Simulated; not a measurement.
Ga3Se (Pm-3m), a vibration from a frozen displacement

Method: DFT PBEsol+D3(BJ), scalar-relativistic, plane waves, PAW. The runs took a 420 eV cutoff, a Γ-centred 12×12×12 mesh and Gaussian smearing (0.15 eV). No spin polarisation. Energies are free energies at this smearing, counted from the undisturbed cell; pressure is positive in compression.

The undisturbed cell (relaxed at this level; with this scan's settings it stands at 0.1 GPa; it needn't be the usual structure):

```xyz
4
Lattice="4.2249 0.0000 0.0000 0.0000 4.2249 0.0000 0.0000 0.0000 4.2249" Properties=species:S:1:pos:R:3 pbc="T T T"
Ga    0.0000    2.1125    2.1125
Ga    2.1125    0.0000    2.1125
Ga    2.1125    2.1125    0.0000
Se    0.0000    0.0000    0.0000
```

Atom 4 (Se) is moved by x along the Cartesian unit vector (0.000, -0.707, -0.707); the cell and all other atoms stay fixed. The cell's volume is 75.41 Å³; the moved atoms weigh 78.971 u together and the others 209.169 u. Some rows repeat others by symmetry and weren't run.

```
  x (Å)  ΔE (meV/cell) total force on the moved atoms along the move (eV/Å) pressure (GPa)
-0.4500         137.43                                                0.7757          1.8768
-0.4050         105.81                                                0.6341          1.5091
-0.3600          79.98                                                0.5179          1.1922
-0.3150          58.90                                                0.4214          0.9213
-0.2700          41.82                                                0.3396          0.6930
-0.1800          17.58                                                0.2045          0.3535
-0.0900           4.24                                                0.0953          0.1553
 0.0000           0.00                                                0.0000          0.0898
 0.0900           4.24                                               -0.0953          0.1553
 0.1800          17.58                                               -0.2045          0.3535
 0.2700          41.82                                               -0.3396          0.6930
 0.3150          58.90                                               -0.4214          0.9213
 0.3600          79.98                                               -0.5179          1.1922
 0.4050         105.81                                               -0.6341          1.5091
 0.4500         137.43                                               -0.7757          1.8768
```

**Question.** What frequency belongs to this motion?

**Answer.** The force constant is k = −dF/dx = 1.059 eV/Å², from the parabola through x = -0.0900, 0 and 0.0900. In every cell the moved atoms swing against the rest, so the mass is μ = m₁m₂/(m₁ + m₂) = 57.327 u, and ν̃ = 521.5 cm⁻¹ × √(|k|/μ) = 71 cm⁻¹. The pattern needn't be a normal mode: ν̃² is then a weighted mean of the squared nonzero frequencies at the zone centre of this cell, so it lies between the lowest and the highest of them.

**Question.** How far does the harmonic law reach?

**Answer.** At x = -0.450 Å, kx²/2 = 107.23 meV against the computed 137.43 meV (+28.2 %): the well stiffens in this direction at large amplitude.

**Question.** The pressure changes with x². What does that say about the frequency under compression?

**Answer.** With E = k(V)x²/2, k ∝ V^(−2γ) and x scaling with the cell as V^(1/3), P − P0 = −∂E/∂V = (2γ − 2/3) ΔE/V. At x = 0.1800 Å, V(P − P0) = 75.41 × 0.26369 / 160.2 eV = 124.12 meV and ΔE = 17.58 meV, so γ = 1/3 + V(P − P0)/(2ΔE) = 3.86. This is the Grüneisen parameter of the motion under uniform scaling of the cell: shrinking the cell evenly by 1 % in volume raises the frequency by about 3.86 %.

In a metal these slopes depend on the k mesh and the smearing.

Cost: 8 runs of about 5.3 core-minutes in all, on Intel Xeon Platinum 8488C (Sapphire Rapids) (shared hosts).